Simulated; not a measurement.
**Na2Te: the effect of functional**

Na2Te:

```
Te Na
1.0
     0.00000    3.70512    3.70512
     3.70512    0.00000    3.70512
     3.70512    3.70512    0.00000
Te Na
1 2
Direct
  0.00000 0.00000 0.00000
  0.75000 0.75000 0.75000
  0.25000 0.25000 0.25000
```

The cell isn't the ideal one: volume scaled by 1.04.

Alike in all runs:

- Program: an electronic-structure code
- Task: single point
- Potentials or basis: all-electron LAPW, scalar-relativistic
- Basis error allowed: 0.002 eV/atom
- k mesh: 6 × 6 × 6
- Occupations: fermi-dirac, width 0.05 eV
- Spin: no spin polarisation

| functional | cutoff | gap on the mesh (eV) | pressure (GPa) |
| --- | --- | --- | --- |
| LDA | 127 eV (chosen from the basis error) | ? | ? |
| PBEsol | 126 eV (chosen from the basis error) | 1.85 | -1.2 |
| r2SCAN | 126 eV (chosen from the basis error) | 2.52 | -1.0 |

**Question.** What does the run with functional LDA give?

**Answer.** gap on the mesh 1.74 eV; pressure -2.2 GPa.

Caveats: spin-orbit coupling is left out, which moves the levels of the heavy elements.

Wall time of the runs with 3 atoms in the input: LDA single point, 2.2 s; PBEsol single point, 2.3 s; r2SCAN single point, 3 s. They ran on 2 threads of Arm Neoverse V1. The times give a sense of scale, and aren't a controlled comparison. The hosts were shared, so the times are rough. The program was a development build.
